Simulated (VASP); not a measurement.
# GaP (R3m) in VASP: notebook

One crystal, GaP, is run at these levels: PBEsol; tasks: single point.

All numbers are computed with VASP 6.6.1; they aren't measurements. Logs are shortened: lines on timing, memory, paths and dates and some standing lists are left out, and cuts for length are marked.

## (1) The structure

It takes space group R3m (No. 160, trigonal). The conventional cell has a = 4.013 Å, b = 4.013 Å, c = 9.246 Å, α = 90.00°, β = 90.00°, γ = 120.00°. Around P (site symmetry 3m) lie 4 Ga at 2.36 to 2.43 Å. Ga (site symmetry 3m) is surrounded by 4 P at 2.36 to 2.43 Å.

## (2) Single point, PBEsol

Contents of INCAR:

```
PREC = Accurate ; ENCUT = 520
EDIFF = 1E-6 ; ISMEAR = 0
SIGMA = 0.1 ; LREAL = False
LASPH = True ; NELM = 100
ALGO = Fast ; ISIF = 2
LWAVE = False ; LCHARG = True
GGA = PS ; LELF = True
LVHAR = True ; NBANDS = 16
ISYM = 0
```

Contents of KPOINTS:

```
Automatic mesh
0
Gamma
  9 9 12
```

Contents of POSCAR:

```
GaP
1.0
    4.0133694124      0.0000000000      0.0000156067
   -2.0066847062      3.4756798659      0.0000000000
    2.0066963062      1.1585666525      3.0820059241
P Ga
1 1
Direct
    0.0051356044      0.5025678022      0.4922984393
    0.4948643956      0.2474321978      0.2577015607
```

Potentials or basis: VASP PAW PBE potentials, release 64 (P, Ga_d).

Started as:

```sh
> cat potpaw_PBE.64/P/POTCAR potpaw_PBE.64/Ga_d/POTCAR > POTCAR
> mpirun -np 1 vasp_std > vasp.out
```

OUTCAR:

```text
PREC = Accurate
   ENCUT = 520
   EDIFF = 1E-6
   ISMEAR = 0
   LREAL = False
   LASPH = True
   NELM = 100
   ISIF = 2
   GGA = PS
   ISYM = 0

 ion  position               nearest neighbor table
   1  0.005  0.503  0.492-   2 2.36   2 2.43   2 2.43   2 2.43
   2  0.495  0.247  0.258-   1 2.36   1 2.43   1 2.43   1 2.43

IMPORTANT INFORMATION: All symmetrisations will be switched off!
NOSYMM: (Re-)initialisation of all symmetry stuff for point group C_1.

----------------------------------------------------------------------------------------

                                     Primitive cell

  volume of cell :      42.9913

  direct lattice vectors                    reciprocal lattice vectors
     4.013369412  0.000000000  0.000015607     0.249168036  0.143857233 -0.216311320
    -2.006684706  3.475679866  0.000000000     0.000000421  0.287713737 -0.108155660
     2.006696306  1.158566653  3.082005924    -0.000001262 -0.000000728  0.324465105

  length of vectors
     4.013369412  4.013369412  3.855887352     0.359958610  0.307370853  0.324465105

  position of ions in fractional coordinates (direct lattice)
     0.005135604  0.502567802  0.492298439
     0.494864396  0.247432198  0.257701561

  ion indices of the primitive-cell ions
   primitive index   ion index
                 1           1
                 2           2

----------------------------------------------------------------------------------------

 KPOINTS: Automatic mesh

Automatic generation of k-mesh.
 Grid dimensions read from file:
 generate k-points for:    9    9   12

 Generating k-lattice:

  Cartesian coordinates                     Fractional coordinates (reciprocal lattice)
     0.027685337  0.015984137 -0.024034591     0.111111111  0.000000000  0.000000000
     0.000000047  0.031968193 -0.012017296    -0.000000000  0.111111111  0.000000000
    -0.000000105 -0.000000061  0.027038759     0.000000000  0.000000000  0.083333333

  Length of vectors
     0.039995401  0.034152317  0.027038759

  Shift w.r.t. Gamma in fractional coordinates (k-lattice)
     0.000000000  0.000000000  0.000000000

 -----------------------------------------------------------------------------
|                                                                             |
|           W    W    AA    RRRRR   N    N  II  N    N   GGGG   !!!           |
|           W    W   A  A   R    R  NN   N  II  NN   N  G    G  !!!           |
|           W    W  A    A  R    R  N N  N  II  N N  N  G       !!!           |
|           W WW W  AAAAAA  RRRRR   N  N N  II  N  N N  G  GGG   !            |
|           WW  WW  A    A  R   R   N   NN  II  N   NN  G    G                |
|           W    W  A    A  R    R  N    N  II  N    N   GGGG   !!!           |
|                                                                             |
|     Your reciprocal lattice and k-lattice belong to different lattice       |
|     classes:                                                                |
|                                                                             |
|        The reciprocal lattice is rhombohedral (trigonal),                   |
|        whereas your k-lattice is base-centered monoclinic.                  |
|                                                                             |
|     Results are often still useful ...                                      |
|                                                                             |
 -----------------------------------------------------------------------------

 WARNING: IBZKPT: internal override: KBLOWUP is changed to .FALSE.
      ... skipping the blow-up phase ...

 Subroutine IBZKPT returns following result:
 ===========================================

 Found    487 irreducible k-points:

 Following reciprocal coordinates:
            Coordinates               Weight
  0.000000  0.000000  0.000000      1.000000
  0.111111  0.000000 -0.000000      2.000000
  0.222222  0.000000 -0.000000      2.000000
  0.333333  0.000000 -0.000000      2.000000
  0.444444  0.000000 -0.000000      2.000000
  0.000000  0.111111 -0.000000      2.000000
[... 16 lines left out ...]
 -0.111111  0.222222 -0.000000      2.000000
  0.000000  0.333333 -0.000000      2.000000
 [... further k-points ...]
   k-points           NKPTS =    487   k-points in BZ     NKDIM =    487   number of bands    NBANDS=     16
   number of dos      NEDOS =    301   number of ions     NIONS =      2
   total plane-waves  NPLWV =  27000
   dimension x,y,z NGX =    30 NGY =   30 NGZ =   30
   dimension x,y,z NGXF=    60 NGYF=   60 NGZF=   60
   ions per type =               1   1
   NGX,Y,Z   is equivalent  to a cutoff of  12.43, 12.43, 12.93 a.u.
   NGXF,Y,Z  is equivalent  to a cutoff of  24.85, 24.85, 25.87 a.u.
 SYSTEM =  unknown system
   PREC   = accura    normal or accurate (medium, high low for compatibility)
   ISTART =      0    job   : 0-new  1-cont  2-samecut
   ICHARG =      2    charge: 1-file 2-atom 10-const
   ISPIN  =      1    spin polarized calculation?
   LNONCOLLINEAR =      F non collinear calculations
   LSORBIT =      F    spin-orbit coupling
   LASPH  =      T    aspherical Exc in radial PAW
   ENCUT  =  520.0 eV  38.22 Ry    6.18 a.u.   7.46  7.46  7.17*2*pi/ulx,y,z
   NELM   =    100;   NELMIN=  2; NELMDL= -5     # of ELM steps
   EDIFF  = 0.1E-05   stopping-criterion for ELM
   LREAL  =      F    real-space projection
   EDIFFG = 0.1E-04   stopping-criterion for IOM
   NSW    =      0    number of steps for IOM
   IBRION =     -1    ionic relax: 0-MD 1-quasi-New 2-CG
   NFREE  =      0    steps in history (QN), initial steepest desc. (CG)
   ISIF   =      2    stress and relaxation
   ISYM   =      0    0-nonsym 1-usesym 2-fastsym
   POTIM  = 0.5000    time-step for ionic-motion
   TEBEG  =    0.0;   TEEND  =   0.0 temperature during run
   PSTRESS=    0.0 pullay stress
   NELECT =      18.0000    total number of electrons
   NUPDOWN=      -1.0000    fix difference up-down
   EMIN   =  10.00;   EMAX   =-10.00  energy-range for DOS
   EFERMI =   0.00;   METHOD = LEGACY
   ISMEAR =     0;   SIGMA  =   0.10  broadening in eV -4-tet -1-fermi 0-gaus
   EFERMI_NEDOS =   21; number of points for ismear=-14 and -15
   IALGO  =     68    algorithm
   IMIX   =      4    mixing-type and parameters
     AMIX     =   0.40;   BMIX     =  1.00
     AMIX_MAG =   1.60;   BMIX_MAG =  1.00
  volume/ion in A,a.u.               =      21.50       145.06
  Fermi-wavevector in a.u.,A,eV,Ry     =   1.224725  2.314395 20.408087  1.499952
  Thomas-Fermi vector in A             =   2.359789
   LORBIT       =      0    0 simple, 1 ext, 2 COOP (PROOUT), +10 PAW based schemes
   GGA     = PS    functional components
   LHFCALC =     F    Hartree Fock is set to
   AEXX    =    0.0000 exact exchange contribution
   IVDW    =     0    specifies the selected vdW correction
   LEPSILON=     F    determine dielectric tensor
   LRPA    =     F    only Hartree local field effects (RPA)
 non-spin polarized calculation
 RMM-DIIS sequential band-by-band and
 Gauss-broadening in eV      SIGMA  =   0.10
  energy-cutoff  :      520.00
  volume of cell :       42.99
 maximum number of plane-waves:      1173
 NGX is ok and might be reduce to    30
   NGX = 15   NGY = 15   NGZ = 15

 number of electron      17.9999998 magnetization

 Free energy of the ion-electron system (eV)
  ---------------------------------------------------
  ext. energy  EPLUGINS =         0.00000000
  ---------------------------------------------------
  free energy    TOTEN  =        -9.83759522 eV

  energy without entropy =       -9.83759521  energy(sigma->0) =       -9.83759522

 E-fermi :   4.5024     XC(G=0):  -9.7543

 val. band max:        4.1836247706   @ k =   0.0000   0.0000   0.0000
 cond. band min:       4.8212760135   @ k =  -0.0000   0.0000   0.5000
 fundamental gap:      0.6376512428
 Fermi energy:         4.5023550858

 k-point     1 :       0.0000    0.0000    0.0000
  band No.  band energies     occupation
      1     -10.4797      2.00000
      2     -10.4751      2.00000
      3     -10.4751      2.00000
      4     -10.3932      2.00000
      5     -10.3932      2.00000
      6      -8.1096      2.00000
[... 8 lines left out ...]
     15      13.6812      0.00000
     16      13.6813      0.00000

 k-point     2 :       0.1111    0.0000   -0.0000
  band No.  band energies     occupation
      1     -10.4917      2.00000
      2     -10.4714      2.00000
      3     -10.4686      2.00000
      4     -10.3959      2.00000
      5     -10.3912      2.00000
      6      -7.9107      2.00000
[... 8 lines left out ...]
     15      13.3742      0.00000
     16      13.8641      0.00000

 k-point     3 :       0.2222    0.0000   -0.0000
  band No.  band energies     occupation
      1     -10.5229      2.00000
      2     -10.4569      2.00000
      3     -10.4521      2.00000
      4     -10.4037      2.00000
      5     -10.3858      2.00000
      6      -7.3366      2.00000
[... 8 lines left out ...]
     15      14.4114      0.00000
     16      15.4969      0.00000

 k-point     4 :       0.3333    0.0000   -0.0000
  band No.  band energies     occupation
      1     -10.5535      2.00000
      2     -10.4399      2.00000
      3     -10.4331      2.00000
      4     -10.4138      2.00000
      5     -10.3795      2.00000
      6      -6.4644      2.00000
[... 8 lines left out ...]
     15      15.2716      0.00000
     16      17.6700      0.00000
[... 324 lines left out ...]
 k-point    22 :      -0.2222    0.2222    0.0000
  band No.  band energies     occupation
      1     -10.5031      2.00000
      2     -10.4678      2.00000
      3     -10.4658      2.00000
      4     -10.3941      2.00000
      5     -10.3914      2.00000
      6      -7.5528      2.00000
[... 8 lines left out ...]
     15      13.0662      0.00000
     16      13.7483      0.00000

 k-point    23 :      -0.1111    0.2222   -0.0000
  band No.  band energies     occupation
      1     -10.4953      2.00000
      2     -10.4719      2.00000
      3     -10.4666      2.00000
      4     -10.3946      2.00000
      5     -10.3921      2.00000
      6      -7.7380      2.00000
[... 8 lines left out ...]
     15      13.1778      0.00000
     16      13.9109      0.00000

 k-point    24 :       0.0000    0.3333   -0.0000
  band No.  band energies     occupation
      1     -10.5228      2.00000
      2     -10.4614      2.00000
      3     -10.4595      2.00000
      4     -10.3933      2.00000
      5     -10.3880      2.00000
      6      -6.9473      2.00000
[... 8 lines left out ...]
     15      13.3272      0.00000
     16      14.0290      0.00000

 [... further k-points ...]

------------------------ aborting loop because EDIFF is reached ----------------------------------------

  FORCE on cell =-STRESS in cart. coord.  units (eV):
  Direction    XX          YY          ZZ          XY          YZ          ZX
  --------------------------------------------------------------------------------------
  -------------------------------------------------------------------------------------
  Total       -1.9278265     -1.9277601      0.0194626     -0.0000809      0.0000052      0.0000099
  in kB      -71.8451786    -71.8427022      0.7253224     -0.0030149      0.0001935      0.0003677
  external PRESSURE =     -47.6541861 kB  Pullay stress =       0.0000000 kB

 VOLUME and BASIS-vectors are now :
 -----------------------------------------------------------------------------
  energy-cutoff  :      520.00
  volume of cell :       42.99
      direct lattice vectors                 reciprocal lattice vectors
     4.013369412  0.000000000  0.000015607     0.249168036  0.143857233 -0.216311320
    -2.006684706  3.475679866  0.000000000     0.000000421  0.287713737 -0.108155660
     2.006696306  1.158566653  3.082005924    -0.000001262 -0.000000728  0.324465105

 POSITION                                       TOTAL-FORCE (eV/Angst)
 -----------------------------------------------------------------------------------
      0.00001      2.31713      1.51727         0.000009     -0.000009     -0.003639
      2.00668      1.15856      0.79425        -0.000009      0.000009      0.003639
 -----------------------------------------------------------------------------------
    total drift:                                0.000009      0.000013      0.000605

  FREE ENERGIE OF THE ION-ELECTRON SYSTEM (eV)
  ---------------------------------------------------
  free  energy   TOTEN  =        -9.8375952173 eV

  energy  without entropy=       -9.8375952128  energy(sigma->0) =       -9.83759522
```

Wall time 2.7 min (1 thread of Intel Xeon 6975P-C (Granite Rapids), shared host); peak memory 0.42 GiB.

Results:

- Free energy: -9.8376 eV
- Pressure: -4.8 GPa
- Largest force: 0.004 eV/Å
- Band gap on the k mesh: 0.64 eV, indirect (least direct gap 0.95 eV)

Forces on the atoms (eV/Å):
```
P    0.000  0.000 -0.004
Ga   0.000  0.000  0.004
```

Stress tensor (GPa, compression positive):
```
-7.18  0.00  0.00
 0.00 -7.18  0.00
 0.00  0.00  0.07
```

Caveat: the PAW data sets were made with another functional, which shifts forces and pressure a little; an odd mesh through Γ misses points on the zone boundary, where band edges often lie.

[end of part 1 of 2]
